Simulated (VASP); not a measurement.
# LaO (Fm-3m) in VASP: reference runs

Reference runs on LaO: the cell as given and a disturbed copy.

All numbers are computed with VASP 6.6.1; they aren't measurements. Logs are shortened: lines on timing, memory, paths and dates and some standing lists are left out, and cuts for length are marked.

**1. Starting point**

Symmetry: Fm-3m, No. 225, cubic system. Conventional cell: a = 5.142 Å, b = 5.142 Å, c = 5.142 Å, α = 90.00°, β = 90.00°, γ = 90.00°. Around La (site symmetry m-3m) lie 6 O at 2.57 Å. Around O (site symmetry m-3m) lie 6 La at 2.57 Å.

The cell comes from a database or a generator and needn't be the stable form of this composition.

**2. Single point, PBE**

INCAR reads:

```
PREC = Accurate
ENCUT = 520
EDIFF = 1E-7
ISMEAR = -1
SIGMA = 0.05
LREAL = False
LASPH = True
NELM = 60
ALGO = Normal
ISIF = 2
LWAVE = False
LCHARG = False
GGA = PE
NBANDS = 16
```

KPOINTS reads:

```
regular mesh
0
Gamma
  9 9 9
```

POSCAR reads:

```
LaO
1.0
    0.0000000000      2.5710585200      2.5710585200
    2.5710585200      0.0000000000      2.5710585200
    2.5710585200      2.5710585200      0.0000000000
La O
1 1
Direct
    0.0000000000      0.0000000000      0.0000000000
    0.5000000000      0.5000000000      0.5000000000
```

Potentials or basis: VASP PAW PBE potentials, release 64 (La, O).

Command:

```
cat potpaw_PBE.64/La/POTCAR potpaw_PBE.64/O/POTCAR > POTCAR
mpirun -np 1 vasp_std > vasp.out
```

OUTCAR:

```text
PREC = Accurate
   ENCUT = 520
   EDIFF = 1E-7
   ISMEAR = -1
   LREAL = False
   LASPH = True
   NELM = 60
   ISIF = 2
   GGA = PE

 ion  position               nearest neighbor table
   1  0.000  0.000  0.000-   2 2.57   2 2.57   2 2.57   2 2.57   2 2.57   2 2.57
   2  0.500  0.500  0.500-   1 2.57   1 2.57   1 2.57   1 2.57   1 2.57   1 2.57

  LATTYP: Found a face centered cubic cell.
 ALAT       =     5.1421170400

  Lattice vectors:

 A1 = (   0.0000000000,   2.5710585200,   2.5710585200)
 A2 = (   2.5710585200,   0.0000000000,   2.5710585200)
 A3 = (   2.5710585200,   2.5710585200,   0.0000000000)

Analysis of symmetry for initial positions (statically):
=====================================================================
 Subroutine PRICEL returns:
 Original cell was already a primitive cell.

 Routine SETGRP: Setting up the symmetry group for a
 face centered cubic supercell.

 Subroutine GETGRP returns: Found 48 space group operations
 (whereof 48 operations were pure point group operations)
 out of a pool of 48 trial point group operations.

The static configuration has the point symmetry O_h .

Analysis of symmetry for dynamics (positions and initial velocities):
=====================================================================
 Subroutine PRICEL returns:
 Original cell was already a primitive cell.

 Routine SETGRP: Setting up the symmetry group for a
 face centered cubic supercell.

 Subroutine GETGRP returns: Found 48 space group operations
 (whereof 48 operations were pure point group operations)
 out of a pool of 48 trial point group operations.

The dynamic configuration has the point symmetry O_h .

 Subroutine INISYM returns: Found 48 space group operations
 (whereof 48 operations are pure point group operations),
 and found     1 'primitive' translations

----------------------------------------------------------------------------------------

                                     Primitive cell

  volume of cell :      33.9912

  direct lattice vectors                    reciprocal lattice vectors
     0.000000000  2.571058520  2.571058520    -0.194472431  0.194472431  0.194472431
     2.571058520  0.000000000  2.571058520     0.194472431 -0.194472431  0.194472431
     2.571058520  2.571058520  0.000000000     0.194472431  0.194472431 -0.194472431

  length of vectors
     3.636025829  3.636025829  3.636025829     0.336836131  0.336836131  0.336836131

  position of ions in fractional coordinates (direct lattice)
     0.000000000  0.000000000  0.000000000
     0.500000000  0.500000000  0.500000000

  ion indices of the primitive-cell ions
   primitive index   ion index
                 1           1
                 2           2

----------------------------------------------------------------------------------------

 KPOINTS: regular mesh

Automatic generation of k-mesh.
 Grid dimensions read from file:
 generate k-points for:    9    9    9

 Generating k-lattice:

  Cartesian coordinates                     Fractional coordinates (reciprocal lattice)
    -0.021608048  0.021608048  0.021608048     0.111111111  0.000000000  0.000000000
     0.021608048 -0.021608048  0.021608048     0.000000000  0.111111111  0.000000000
     0.021608048  0.021608048 -0.021608048     0.000000000  0.000000000  0.111111111

  Length of vectors
     0.037426237  0.037426237  0.037426237

  Shift w.r.t. Gamma in fractional coordinates (k-lattice)
     0.000000000  0.000000000  0.000000000

 Subroutine IBZKPT returns following result:
 ===========================================

 Found     35 irreducible k-points:

 Following reciprocal coordinates:
            Coordinates               Weight
  0.000000  0.000000  0.000000      1.000000
  0.111111  0.000000  0.000000      8.000000
  0.222222  0.000000  0.000000      8.000000
  0.333333  0.000000  0.000000      8.000000
  0.444444  0.000000  0.000000      8.000000
  0.111111  0.111111  0.000000      6.000000
[... 27 lines left out ...]
 -0.333333  0.444444  0.111111     24.000000
 -0.333333  0.444444  0.222222     24.000000
   k-points           NKPTS =     35   k-points in BZ     NKDIM =     35   number of bands    NBANDS=     16
   number of dos      NEDOS =    301   number of ions     NIONS =      2
   total plane-waves  NPLWV =  21952
   dimension x,y,z NGX =    28 NGY =   28 NGZ =   28
   dimension x,y,z NGXF=    56 NGYF=   56 NGZF=   56
   ions per type =               1   1
   NGX,Y,Z   is equivalent  to a cutoff of  12.80, 12.80, 12.80 a.u.
   NGXF,Y,Z  is equivalent  to a cutoff of  25.60, 25.60, 25.60 a.u.
 SYSTEM =  unknown system
   PREC   = accura    normal or accurate (medium, high low for compatibility)
   ISTART =      0    job   : 0-new  1-cont  2-samecut
   ICHARG =      2    charge: 1-file 2-atom 10-const
   ISPIN  =      1    spin polarized calculation?
   LNONCOLLINEAR =      F non collinear calculations
   LSORBIT =      F    spin-orbit coupling
   LASPH  =      T    aspherical Exc in radial PAW
   ENCUT  =  520.0 eV  38.22 Ry    6.18 a.u.   6.76  6.76  6.76*2*pi/ulx,y,z
   NELM   =     60;   NELMIN=  2; NELMDL= -5     # of ELM steps
   EDIFF  = 0.1E-06   stopping-criterion for ELM
   LREAL  =      F    real-space projection
   EDIFFG = 0.1E-05   stopping-criterion for IOM
   NSW    =      0    number of steps for IOM
   IBRION =     -1    ionic relax: 0-MD 1-quasi-New 2-CG
   NFREE  =      0    steps in history (QN), initial steepest desc. (CG)
   ISIF   =      2    stress and relaxation
   ISYM   =      2    0-nonsym 1-usesym 2-fastsym
   POTIM  = 0.5000    time-step for ionic-motion
   TEBEG  =    0.0;   TEEND  =   0.0 temperature during run
   PSTRESS=    0.0 pullay stress
   NELECT =      17.0000    total number of electrons
   NUPDOWN=      -1.0000    fix difference up-down
   EMIN   =  10.00;   EMAX   =-10.00  energy-range for DOS
   EFERMI =   0.00;   METHOD = LEGACY
   ISMEAR =    -1;   SIGMA  =   0.05  broadening in eV -4-tet -1-fermi 0-gaus
   EFERMI_NEDOS =   21; number of points for ismear=-14 and -15
   IALGO  =     38    algorithm
   IMIX   =      4    mixing-type and parameters
     AMIX     =   0.40;   BMIX     =  1.00
     AMIX_MAG =   1.60;   BMIX_MAG =  1.00
  volume/ion in A,a.u.               =      17.00       114.69
  Fermi-wavevector in a.u.,A,eV,Ry     =   1.299479  2.455659 22.975410  1.688645
  Thomas-Fermi vector in A             =   2.430740
   LORBIT       =      0    0 simple, 1 ext, 2 COOP (PROOUT), +10 PAW based schemes
   GGA     = PE    functional components
   LHFCALC =     F    Hartree Fock is set to
   AEXX    =    0.0000 exact exchange contribution
   IVDW    =     0    specifies the selected vdW correction
   LEPSILON=     F    determine dielectric tensor
   LRPA    =     F    only Hartree local field effects (RPA)
 non-spin polarized calculation
  energy-cutoff  :      520.00
  volume of cell :       33.99
 maximum number of plane-waves:       941
   NGX = 13   NGY = 13   NGZ = 13

 number of electron      16.9999997 magnetization

 Free energy of the ion-electron system (eV)
  ---------------------------------------------------
  ext. energy  EPLUGINS =         0.00000000
  ---------------------------------------------------
  free energy    TOTEN  =       -15.56001537 eV

  energy without entropy =      -15.55236017  energy(sigma->0) =      -15.55618777

 E-fermi :  10.7666     XC(G=0): -11.0736

 val. band max:       10.7259962353   @ k =   0.3333   0.1111   0.0000
 cond. band min:      10.8225690011   @ k =  -0.3333   0.4444   0.2222
 fundamental gap:      0.0965727657
 Fermi energy:        10.7666094432

 k-point     1 :       0.0000    0.0000    0.0000
  band No.  band energies     occupation
      1     -22.2699      2.00000
      2      -8.2774      2.00000
      3      -5.1028      2.00000
      4      -5.1028      2.00000
      5      -5.1028      2.00000
      6       6.3448      2.00000
[... 8 lines left out ...]
     15      13.4448      0.00000
     16      13.4448      0.00000

 k-point     2 :       0.1111    0.0000    0.0000
  band No.  band energies     occupation
      1     -22.2300      2.00000
      2      -8.5003      2.00000
      3      -5.1207      2.00000
      4      -5.1207      2.00000
      5      -5.0120      2.00000
      6       6.0608      2.00000
[... 8 lines left out ...]
     15      13.4049      0.00000
     16      13.4476      0.00000

 k-point     3 :       0.2222    0.0000    0.0000
  band No.  band energies     occupation
      1     -22.1267      2.00000
      2      -9.0129      2.00000
      3      -5.1654      2.00000
      4      -5.1654      2.00000
      5      -4.8340      2.00000
      6       5.4614      2.00000
[... 8 lines left out ...]
     15      13.4040      0.00000
     16      13.4548      0.00000

 k-point     4 :       0.3333    0.0000    0.0000
  band No.  band energies     occupation
      1     -22.0045      2.00000
      2      -9.5377      2.00000
      3      -5.2148      2.00000
      4      -5.2148      2.00000
      5      -4.6892      2.00000
      6       4.8947      2.00000
[... 8 lines left out ...]
     15      13.2839      0.00000
     16      13.4630      0.00000
[... 533 lines left out ...]
 k-point    33 :      -0.4444    0.4444    0.1111
  band No.  band energies     occupation
      1     -21.8210      2.00000
      2      -8.9016      2.00000
      3      -6.6972      2.00000
      4      -5.9790      2.00000
      5      -5.4130      2.00000
      6       6.0507      2.00000
[... 8 lines left out ...]
     15      13.4668      0.00000
     16      13.6521      0.00000

 k-point    34 :      -0.3333    0.4444    0.1111
  band No.  band energies     occupation
      1     -21.8093      2.00000
      2      -9.0509      2.00000
      3      -6.7026      2.00000
      4      -6.0404      2.00000
      5      -5.1302      2.00000
      6       5.5723      2.00000
[... 8 lines left out ...]
     15      13.3669      0.00000
     16      13.6891      0.00000

 k-point    35 :      -0.3333    0.4444    0.2222
  band No.  band energies     occupation
      1     -21.8128      2.00000
      2      -9.1452      2.00000
      3      -6.4090      2.00000
      4      -6.3341      2.00000
      5      -4.9070      2.00000
      6       5.2605      2.00000
[... 8 lines left out ...]
     15      13.2635      0.00000
     16      13.8635      0.00000

------------------------ aborting loop because EDIFF is reached ----------------------------------------

  FORCE on cell =-STRESS in cart. coord.  units (eV):
  Direction    XX          YY          ZZ          XY          YZ          ZX
  --------------------------------------------------------------------------------------
  -------------------------------------------------------------------------------------
  Total        0.2613619      0.2613619      0.2613619     -0.0000000      0.0000000      0.0000000
  in kB       12.3193285     12.3193285     12.3193285     -0.0000000      0.0000000      0.0000000
  external PRESSURE =      12.3193285 kB  Pullay stress =       0.0000000 kB

 VOLUME and BASIS-vectors are now :
 -----------------------------------------------------------------------------
  energy-cutoff  :      520.00
  volume of cell :       33.99
      direct lattice vectors                 reciprocal lattice vectors
     0.000000000  2.571058520  2.571058520    -0.194472431  0.194472431  0.194472431
     2.571058520  0.000000000  2.571058520     0.194472431 -0.194472431  0.194472431
     2.571058520  2.571058520  0.000000000     0.194472431  0.194472431 -0.194472431

 POSITION                                       TOTAL-FORCE (eV/Angst)
 -----------------------------------------------------------------------------------
      0.00000      0.00000      0.00000        -0.000000     -0.000000     -0.000000
      2.57106      2.57106      2.57106         0.000000      0.000000      0.000000
 -----------------------------------------------------------------------------------
    total drift:                                0.000000      0.000000      0.000000

  FREE ENERGIE OF THE ION-ELECTRON SYSTEM (eV)
  ---------------------------------------------------
  free  energy   TOTEN  =       -15.5600153658 eV

  energy  without entropy=      -15.5523601745  energy(sigma->0) =      -15.55618777
```

It took 53 s on 1 thread of Intel Xeon Platinum 8375C at 2.90GHz (Ice Lake), shared host; peak memory 0.17 GiB.

What came out:

- Free energy: -15.5600 eV
- Pressure: 1.2 GPa
- Band gap on the k mesh: none (metal or under the smearing width)

Caveat: an odd number of electrons without spin polarisation forces a metal; a magnetic or distorted state may lie lower. The run has no spin-orbit coupling, so splittings on La are missing.

**3. Single point, PBE (atoms moved at random, drawn with an rms of 0.05 Å)**

INCAR reads:

```
SYSTEM = LaO
PREC = Accurate
ENCUT = 520
EDIFF = 1E-7
ISMEAR = -1
SIGMA = 0.05
LREAL = .FALSE.
LASPH = .TRUE.
NELM = 80
ALGO = Normal
ISIF = 2
LWAVE = .FALSE.
LCHARG = .FALSE.
GGA = PE
NBANDS = 16
```

KPOINTS reads:

```
Automatic mesh
0
G
  9 9 9
  0 0 0
```

POSCAR reads:

```
LaO
1.0
    0.0000000000      2.5710585200      2.5710585200
    2.5710585200      0.0000000000      2.5710585200
    2.5710585200      2.5710585200      0.0000000000
La O
1 1
Direct
   -0.0135350000     -0.0074300000      0.0062080000
    0.5013470000      0.4950470000      0.5075570000
```

Potentials or basis: VASP PAW PBE potentials, release 64 (La, O).

Command:

```
cat potpaw_PBE.64/La/POTCAR potpaw_PBE.64/O/POTCAR > POTCAR
mpirun -np 1 vasp_std > vasp.out
```

It took 5.3 min on 1 thread of Intel Xeon Platinum 8375C at 2.90GHz (Ice Lake), shared host; peak memory 0.36 GiB.

It converged, with:

```yaml
Free_energy: -15.5490 eV
Pressure: 1.4 GPa
Largest_force: 0.357 eV/Å
Band_gap_on_the_k_mesh: none (metal or under the smearing width)
```

Forces on the atoms (eV/Å):
```
La   0.057  0.240  0.257
O   -0.057 -0.240 -0.257
```

Stress tensor (GPa, compression positive):
```
 1.34 -0.01 -0.01
-0.01  1.43 -0.03
-0.01 -0.03  1.45
```

Levels at points of the mesh, in eV from the Fermi level:
```csv
k point,band 5,band 6,band 7,band 8,band 9,band 10,band 11,band 12,band 13,band 14
"(0.00, 0.00, 0.00)",-15.86,-4.44,-4.44,-4.44,0.81,0.96,0.97,0.97,1.24,2.68
```

Caveat: an odd number of electrons without spin polarisation forces a metal; a magnetic or distorted state may lie lower.
